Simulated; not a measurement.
# Bi2MoO6: the band gap up the ladder of functionals

An exercise on one series of results from a longer session: the logs are not shown, and one member is left open.

Code: an electronic-structure code. PAW datasets, plane waves. Spin-unpolarised throughout; all numbers are computed.

**The structure to begin with**

The cell was relaxed beforehand with r2SCAN.

Space group Cmce (No. 64), orthorhombic; conventional cell a = 5.375 Å, b = 16.629 Å, c = 5.386 Å, 13.37 Å³ an atom. Around Bi lie 5 O at 2.23–2.39 Å; around Mo lie 6 O at 1.87–1.93 Å; around O lie 1 Mo at 1.87 Å and 1 Bi at 2.39 Å; around O lie 4 Bi at 2.23–2.37 Å; around O lie 2 Mo at 1.93 Å.

The structure in full:

```cif
data_structure
_symmetry_space_group_name_H-M 'Cmce'
_symmetry_Int_Tables_number 64
_cell_length_a 5.3751
_cell_length_b 16.6290
_cell_length_c 5.3864
_cell_angle_alpha 90.000
_cell_angle_beta 90.000
_cell_angle_gamma 90.000
_cell_volume 481.45
loop_
_atom_site_label
_atom_site_type_symbol
_atom_site_symmetry_multiplicity
_atom_site_Wyckoff_symbol
_atom_site_fract_x
_atom_site_fract_y
_atom_site_fract_z
_atom_site_occupancy
Bi1 Bi 8 f 0.00000 0.82738 0.52299 1
Mo1 Mo 4 a 0.00000 0.00000 0.00000 1
O1 O 8 f 0.50000 0.60989 0.07678 1
O2 O 8 e 0.75000 0.74992 0.25000 1
O3 O 8 e 0.75000 0.98126 0.25000 1
```

The first run:

Input file input.yaml:

```yaml
crystal:
  lattice:
    - [2.6875736702, -8.3144933318, 0.0]
    - [2.6875736702, 8.3144933318, 0.0]
    - [0.0, 0.0, 5.3863729846]
  atoms:
    - { symbol: Bi, position: [0.1726189837, 0.8273810163, 0.5229946114] }
    - { symbol: Bi, position: [0.8273810163, 0.1726189837, 0.4770053886] }
    - { symbol: Bi, position: [0.3273810163, 0.6726189837, 0.0229946114] }
    - { symbol: Bi, position: [0.6726189837, 0.3273810163, 0.9770053886] }
    - { symbol: Mo, position: [0.0, 0.0, 0.0] }
    - { symbol: Mo, position: [0.5, 0.5, 0.5] }
    - { symbol: O, position: [0.8901060538, 0.1098939462, 0.0767764606] }
    - { symbol: O, position: [0.6098939462, 0.3901060538, 0.5767764606] }
    - { symbol: O, position: [1.0000803271, 0.4999196729, 0.25] }
    - { symbol: O, position: [0.7687405703, 0.7312594297, 0.25] }
    - { symbol: O, position: [-8.03271e-05, 0.5000803271, 0.75] }
    - { symbol: O, position: [0.7312594297, 0.7687405703, 0.75] }
    - { symbol: O, position: [0.3901060538, 0.6098939462, 0.4232235394] }
    - { symbol: O, position: [0.2312594297, 0.2687405703, 0.75] }
    - { symbol: O, position: [0.2687405703, 0.2312594297, 0.25] }
    - { symbol: O, position: [0.1098939462, 0.8901060538, 0.9232235394] }
    - { symbol: O, position: [0.4999196729, 1.0000803271, 0.75] }
    - { symbol: O, position: [0.5000803271, -8.03271e-05, 0.25] }
kpoints:
  mp_grid: { grid: [6, 6, 6] }
  band_path:
    path:
      - [[0.0, 0.0, 0.0], [-0.5, 0.5, 0.0], [-0.2761209630834, 0.7238790369166, 0.0]]
      - [[0.2761209630834, 0.2761209630834, 0.0], [0.0, 0.0, 0.0], [0.0, 0.0, 0.5], [0.2761209630834, 0.2761209630834, 0.5]]
      - [[-0.2761209630834, 0.7238790369166, 0.5], [-0.5, 0.5, 0.5], [-0.5, 0.5, 0.0]]
      - [[0.0, 0.0, 0.0], [2.674989481035e-18, 0.5, 0.0], [2.674989481035e-18, 0.5, 0.5], [0.0, 0.0, 0.5], [-0.5, 0.5, 0.5]]
    npoints: 10
hamiltonian:
  xc: pbe
scf:
  occupations: { method: fermi_dirac, width: 0.02 }
  n_extra_bands: 8
output:
  forces: true
  stress: true
  eigenvalues: true
  write_density: true
  write_potential: true
  elf: true
  volumetric_format: npy
```

Among the steps run: PBE band path; Single point with r2SCAN; HSE06; PBE+SOC; PBE0.

One of the session's tables, all rows but one given; the rest of the session is left out.

```
  level  gap (eV)
    PBE      0.29
 r2SCAN      0.46
  HSE06         ?
PBE+SOC      0.29
   PBE0      1.68
```

**Question.** Estimate the row for HSE06.

As computed: gap (eV): 1.01. In the column «gap (eV)» it lies between r2SCAN (0.46) and PBE0 (1.68).

Meshes: PBE 6×6×6, r2SCAN 6×6×6, HSE06 4×4×4, PBE+SOC 6×6×6, PBE0 4×4×4

The gap runs from 0.29 eV (PBE) to 1.68 eV (PBE0). Against HSE06, PBE is short by 0.72 eV, at 28 % of it, and r2SCAN 46 %. PBE0 lies 0.67 eV above HSE06, which differs from it by screening the long-range exchange.

Caveats from the session: Warnings in the runs' records: stress scf threshold loose, stress exchange threshold loose.

Timing: 5 timed runs behind this (inputs of 18 atoms) took 12 s to 3.7 min of wall time each (median 13 s), on one NVIDIA H100 GPU, with 2 threads of AMD EPYC 7R13 (Zen 3). For example: PBE band structure, 12 s; r2SCAN single point, 13 s; HSE06 single point, 3.6 min; PBE0 single point, 3.7 min. The times give a sense of scale, and aren't a controlled comparison. The hosts were shared, so the times are rough. The program was a development build.
